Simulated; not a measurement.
**ZrO2 with boron replacing Zr — gradients around a point defect**

Defect: boron replacing Zr, cell charge -1, 24 atoms; a supercell of ZrO2 (fluorite type, Fm-3m) built from a COD entry, with the ions relaxed around the defect (PBE, within the symmetry of the start).

```cif
data_Zr7BO16
_symmetry_space_group_name_H-M 'Fm-3m'
_symmetry_Int_Tables_number 225
_cell_length_a 10.1400
_cell_length_b 10.1400
_cell_length_c 10.1400
_cell_angle_alpha 90.000
_cell_angle_beta 90.000
_cell_angle_gamma 90.000
loop_
_atom_site_label
_atom_site_type_symbol
_atom_site_symmetry_multiplicity
_atom_site_Wyckoff_symbol
_atom_site_fract_x
_atom_site_fract_y
_atom_site_fract_z
B B 4 a 0.0000 0.0000 0.0000
Zr2 Zr 24 d 0.2500 0.2500 0.0000
Zr8 Zr 4 b 0.5000 0.5000 0.5000
O9 O 32 f 0.1219 0.1219 0.1219
O12 O 32 f 0.6252 0.3748 0.3748
```

One atom of each set is listed; the run and its k-mesh use a cell of 24 atoms with edges of 7.17, 7.17, 7.17 Å.

All values are calculated (DFT, PBE, plane waves and PAW, scalar-relativistic, 420 eV cutoff, Γ-centred 3×3×3 k-points, Fermi–Dirac smearing 0.01 eV, cell charge -1), not measured.

C_Q = eQV_zz/h, which is 24.18 MHz for Q = 1 b and V_zz = 10²¹ V/m²; η = (V_xx − V_yy)/V_zz.

Moments used: Q(11B) = 40.59 mb; Q(17O) = -25.58 mb; Q(91Zr) = -176.0 mb.

Question: What gradients do the nuclei at and around the defect feel?

Answer: The run is not spin-polarised.

| site | atoms alike | distance (Å) | to the next image (Å) | V_zz (10²¹ V/m²) | η | C_Q (MHz) |
| --- | --- | --- | --- | --- | --- | --- |
| B | 1 | 0.00 | 7.17 | 0.00 | – | 0 |
| O9 | 8 | 2.14 | 5.56 | 4.38 | 0.00 | -2.71 |
| Zr2 | 6 | 3.59 | 3.59 | -2.99 | 0.12 | 12.7 |
| O12 | 8 | 4.20 | 4.20 | 1.12 | 0.00 | -0.696 |
| Zr8 | 1 | 5.07 | 5.07 | 0.00 | – | 0 |

In the pure host every site is cubic and has no gradient, so all of these come from the defect and its images.

The impurity has 8 O at 2.14 Å, 12 Zr at 3.59 Å.

The defect repeats with the cell of 24 atoms, so it feels its images. Zr2, O12 and Zr8 lie about as near to a second image as to the first, so V_zz and η there (zeros too) aren't those beside a lone defect. The relaxation keeps the site symmetry m-3m of the start, so the impurity can't leave its site; a start off the site could end lower. The symmetry of the start holds B at 2.14 Å from its nearest O, well beyond a usual B–O bond (about 1.5 Å). This is probably a saddle point: let free, the atom would likely move off the site and bind to fewer neighbours, so the values at and beside it aren't those of the real defect. This high-symmetry form of ZrO2 is unstable when cold, to shifts of the oxygen columns, towards the tetragonal form. The symmetry of the cell holds that distortion back, wholly or in part, and it would change the field gradients, the more the larger the distortion. A uniform background compensates the cell's charge. Without spin–orbit coupling (the program notes it for Zr) the gradients can shift by some per cent, and by up to a factor of two as the program warns.

The relaxation (3 steps) took 32 s of wall time (32 s of CPU time) and 0.6 GiB at its peak, on 1 thread of Arm Neoverse V1 (aarch64; 8 cores open to the job, memory cap 2.5 GiB, no GPU), a shared host with a load of 0.8 a core.
